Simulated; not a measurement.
# Calculated gradients around a point defect for ZnF2 with Br replacing F

Defect: Br replacing F, neutral cell, 36 atoms; a supercell of ZnF2 (rutile type, P4_2/mnm) built from a Materials Project structure (computed, not necessarily an observed phase), with the ions relaxed around the defect (PBE).

Space group Pmm2 (No. 25); a = 6.6510, b = 9.3987, c = 6.6510 Å.

```csv
site,Wyckoff,site symmetry,x,y,z
Zn1,2g,m..,0.0000,0.1864,0.4721
Zn2,1b,mm2,0.0000,0.5000,0.5152
Zn4,2h,m..,0.5000,0.1684,0.0051
Zn5,1d,mm2,0.5000,0.5000,0.9833
Zn7,1a,mm2,0.0000,0.0000,0.0431
Zn8,2g,m..,0.0000,0.3349,0.9954
Zn10,1c,mm2,0.5000,0.0000,0.4992
Zn11,2h,m..,0.5000,0.3353,0.4926
Br,1a,mm2,0.0000,0.0000,0.7111
F14,2g,m..,0.0000,0.3327,0.6971
F16,1c,mm2,0.5000,0.0000,0.1954
F17,2h,m..,0.5000,0.3434,0.1920
F19,4i,1,0.6944,0.1709,0.4788
F20,2f,.m.,0.6975,0.5000,0.5101
F22,4i,1,0.2002,0.1748,0.0350
F23,2f,.m.,0.1978,0.5000,0.9808
F25,1a,mm2,0.0000,0.0000,0.3177
F26,2g,m..,0.0000,0.3508,0.2968
F28,1c,mm2,0.5000,0.0000,0.8015
F29,2h,m..,0.5000,0.3263,0.7971
```

One atom of each set is listed; the run and its k-mesh use a cell of 36 atoms with edges of 6.65, 6.65, 9.40 Å.

All values are calculated (DFT, PBE, plane waves and PAW, scalar-relativistic, 420 eV cutoff, Γ-centred 3×3×2 k-points, Fermi–Dirac smearing 0.01 eV), not measured.

V_zz is the principal component of the electric field gradient with the largest magnitude, η = (V_xx − V_yy)/V_zz and C_Q = eQV_zz/h.

Moments used: Q(79Br) = 308.7 mb; Q(67Zn) = 122.0 mb. A dash for C_Q marks nuclei without such a moment.

The last gradient column comes from a run on the pure host: its own cell of 6 atoms at the same lattice, PBE, 7×7×11 k-points, ions relaxed with PBE. Small differences can come from the two k-meshes. Its pressure is 6 GPa.

Question: What gradients do the nuclei at and around the defect feel?

Answer: The run is not spin-polarised.

| site | atoms alike | distance (Å) | to the next image (Å) | V_zz (10²¹ V/m²) | η | C_Q (MHz) | V_zz (η) in the pure host |
| --- | --- | --- | --- | --- | --- | --- | --- |
| Br | 1 | 0.00 | 6.65 | -26.0 | 0.57 | -194 | F -8.97 (0.42) |
| Zn7 | 1 | 2.21 | 4.44 | -8.96 | 0.36 | -26.4 | 2.11 (0.03) |
| Zn1 | 2 | 2.37 | 5.36 | -3.02 | 0.84 | -8.91 | 2.11 (0.03) |
| F25 | 1 | 2.62 | 4.03 | -9.03 | 0.01 | – | -8.97 (0.42) |
| F19 | 4 | 3.02 | 5.13 | -8.92 | 0.38 | – | -8.97 (0.42) |
| F22 | 4 | 3.02 | 4.97 | -8.48 | 0.60 | – | -8.97 (0.42) |
| F17 | 2 | 5.63 | 5.63 | -8.88 | 0.55 | – | -8.97 (0.42) |
| Zn5 | 1 | 6.03 | 6.03 | 1.91 | 0.01 | 5.62 | 2.11 (0.03) |

The nearest sites are listed, then the nearest (where missing) and the farthest of each element: 8 of 20 sites, with |V_zz| up to 9.24 on the others.

Against the pure host, among the host's own atoms, the gradient tensor moves most on Zn7 at 2.21 Å, by 7.93 along its most changed direction (V_zz from 2.11 to -8.96, now along another axis); on Zn5, the farthest listed (6.03 Å), it moves by 0.20. On Zn7 and Zn1 the largest value lies along another axis than in the host, so the two V_zz can't be compared directly.

The impurity has 3 Zn at 2.21–2.37 Å.

The defect repeats with the cell of 36 atoms, so it feels its images. F17 and Zn5 lie about as near to a second image as to the first, so V_zz and η there (zeros too) aren't those beside a lone defect. The relaxation keeps the site symmetry mm2 of the start, so the impurity can move only along its axis; a start off the site could end lower. The cell keeps the host's lattice, and with the defect in it the PBE pressure is 11 GPa.

The relaxation (6 steps) took 8.7 min of wall time (8.7 min of CPU time) and 1.1 GiB at its peak, on 1 thread of Arm Neoverse V1 (aarch64; 8 cores open to the job, memory cap 3.0 GiB, no GPU), a shared host with a load of 0.9 a core.
